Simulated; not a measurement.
**Si₂N₂O: where the heat goes in a short trajectory**

All numbers below come from DFT PBEsol, scalar-relativistic, plane waves, PAW. The runs took a 420 eV cutoff, a shifted (0.5, 0.5, 0.5 steps) 2×2×2 mesh and Fermi–Dirac smearing (0.052 eV). The mesh is coarse. No spin polarisation.

20 atoms start on the lattice sites below (V = 241.9 Å³, 1.01 times the source cell's; static pressure -2.07 GPa, largest force component 0.06 eV/Å) with velocities drawn for 600 K; Langevin thermostat aiming at the same temperature, fixed cell, 265 steps of 2 fs.

```
Si N O
1.0
     0.00000    5.53580    0.00000
     4.47558    2.76790   -4.88114
    -4.47558    2.76790   -4.88114
Si N O
8 8 4
Cartesian
  1.5806 6.3711 -3.5353
  -2.8950 3.6032 -3.5353
  2.8950 7.4684 -5.9759
  -1.5806 4.7005 -5.9759
  -1.5806 6.3711 -3.5353
  2.8950 3.6032 -3.5353
  -2.8950 7.4684 -5.9759
  1.5806 4.7005 -5.9759
  -2.5225 8.9903 -6.7317
  1.9531 6.2224 -6.7317
  -1.9531 4.8491 -4.2911
  2.5225 7.6170 -4.2911
  2.5225 8.9903 -6.7317
  -1.9531 6.2224 -6.7317
  1.9531 4.8491 -4.2911
  -2.5225 7.6170 -4.2911
  0.0000 6.7095 -8.6746
  0.0000 6.7095 -3.7935
  0.0000 4.3621 -6.2341
  0.0000 4.3621 -1.3529
```

| t (fs) | T (K) | kinetic energy (meV/atom) | potential energy over the first frame (meV/atom) | P with the kinetic part (GPa) |
| --- | --- | --- | --- | --- |
| 0.0 | 570 | 73.7 | 0.0 | -1.42 |
| 38.0 | 433 | 56.0 | 53.7 | -1.57 |
| 76.0 | 457 | 59.0 | 65.9 | -1.28 |
| 114.0 | 438 | 56.7 | 98.0 | 0.66 |
| 152.0 | 489 | 63.2 | 46.5 | -0.77 |
| 190.0 | 322 | 41.6 | 56.1 | 1.27 |
| 228.0 | 635 | 82.1 | 59.7 | -1.22 |
| 266.0 | 528 | 68.3 | 70.2 | -1.66 |
| 304.0 | 440 | 56.9 | 59.7 | 0.83 |
| 342.0 | 603 | 78.0 | 51.8 | 2.40 |
| 380.0 | 602 | 77.7 | 47.0 | -1.89 |
| 418.0 | 581 | 75.0 | 62.3 | -2.08 |
| 456.0 | 674 | 87.2 | 45.9 | -1.53 |
| 494.0 | 610 | 78.8 | 66.0 | 0.31 |

T counts 3N degrees of freedom. Means over every step of the second half, not only the rows shown: T = 555 K, kinetic energy 71.7 meV/atom, potential energy 61.5 meV/atom, P = -0.25 GPa.

Problem. Does the potential energy follow equipartition for harmonic vibrations?

Solution. In a harmonic crystal each vibration holds as much potential as kinetic energy on average; T is counted on all 3N degrees of freedom here, and the thermostat also drives the centre of mass, which has no potential energy, so the share is (N − 1)/N of the kinetic energy, 68.1 meV/atom. The run has 61.5, a ratio of 0.90. That is near one, as for a crystal vibrating about its sites. So short a run gives a rough mean.

Problem. Split the rise of pressure into the kinetic part and the rest. Can a thermal Grüneisen parameter be estimated?

Solution. The program counts the kinetic part as N k_B T/V = 0.63 GPa. The pressure lies 1.82 GPa over the static one in all, so the forces add 1.19 GPa. For a harmonic mode with ω ∝ V^(−γ) and an amplitude that scales with the cell, the forces add (2γ − 2/3)U/V, which needs no equipartition; when U equals the kinetic energy K, this and the kinetic part 2K/(3V) sum to the Mie–Grüneisen γE_th/V. With U = N × 61.5 meV, γ = 1/3 + V ΔP_forces/(2U) = 1.06, for harmonic vibrations a mean over the modes weighted by their potential energy, for uniform scaling of the cell (in a layered or otherwise anisotropic crystal this differs from γ under hydrostatic pressure). Most solids fall between 1 and 3, and tetrahedral, framework and layered ones often lower; anharmonic motion and pressure swings in a cell of 20 atoms make this value uncertain by tenths or more. The mean pressure differs by 0.8 GPa between the two halves of this window, worth 0.5 in γ, so slow motion isn't averaged out and the value is a rough guess.

Cost: 1 run of about 28 core-minutes (earlier runs that led there not counted), on Arm Neoverse V1 (shared hosts).